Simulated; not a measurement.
AgSbO3 (Fd-3m) from a database of computed structures, relaxed with r2SCAN. The symmetry is Fd-3m (No. 227, cubic); conventional cell a = 10.285 Å, 13.60 Å³ an atom. Ag has 6 O at 2.56 Å; Sb has 6 O at 1.97 Å; O has 2 Sb at 1.97 Å and 2 Ag at 2.56 Å.

```cif
data_structure
_symmetry_space_group_name_H-M 'Fd-3m:1'
_symmetry_Int_Tables_number 227
_cell_length_a 10.2851
_cell_length_b 10.2851
_cell_length_c 10.2851
_cell_angle_alpha 90.000
_cell_angle_beta 90.000
_cell_angle_gamma 90.000
_cell_volume 1087.99
loop_
_atom_site_label
_atom_site_type_symbol
_atom_site_symmetry_multiplicity
_atom_site_Wyckoff_symbol
_atom_site_fract_x
_atom_site_fract_y
_atom_site_fract_z
_atom_site_occupancy
Ag1 Ag 16 c 0.62500 0.87500 0.37500 1
Sb1 Sb 16 d 0.12500 0.87500 0.37500 1
O1 O 48 f 0.50000 0.00000 0.19933 1
```

3 runs of the program on this cell differ in the functional (and in the settings that go with it). Levels are in eV from each run's valence top; v1 is the last filled band, c1 the first empty one.

Run A, mean stress +6.7 GPa (compression positive):
```
point     v2     v1    c1    c2
    Γ   0.00   0.00  0.42  2.96
    X  -0.06  -0.06  2.94  2.94
    U  -0.13  -0.06  3.07  3.08
```

Run B, mean stress -0.4 GPa (compression positive):
```
point     v2     v1    c1    c2
    Γ  -0.01  -0.01  2.82  5.24
    X  -0.04  -0.04  5.40  5.40
    U  -0.12  -0.05  5.51  5.52
```

Run C, mean stress -0.2 GPa (compression positive):
```
point     v2     v1    c1    c2
    Γ  -0.01  -0.01  2.11  4.52
    X  -0.04  -0.04  4.64  4.64
    U  -0.12  -0.05  4.75  4.77
```

Task: Match the runs to PBE, HSE06, PBE0.

Result: A is PBE, B is PBE0, C is HSE06. In order of the gap: PBE 0.42, HSE06 2.11, PBE0 2.82 eV.

The values are computed, spin-unpolarised, and not measurements.

No spin-orbit coupling is included; it can move band edges with weight on the heavy atoms by tenths of an eV.

The stress of a hybrid is loosely converged in these runs.

Wall-clock times with 20 atoms in the input: PBE band structure, 23 s; r2SCAN relaxation, 35 s; PBE relaxation, 35 s; HSE06 single point, 4.3 min; PBE0 single point, 4.6 min. They ran on one NVIDIA H100 GPU, with 2 threads of AMD EPYC 7R13 (Zen 3). The times give a sense of scale, and aren't a controlled comparison. The hosts were shared with other jobs. The program was a development build.
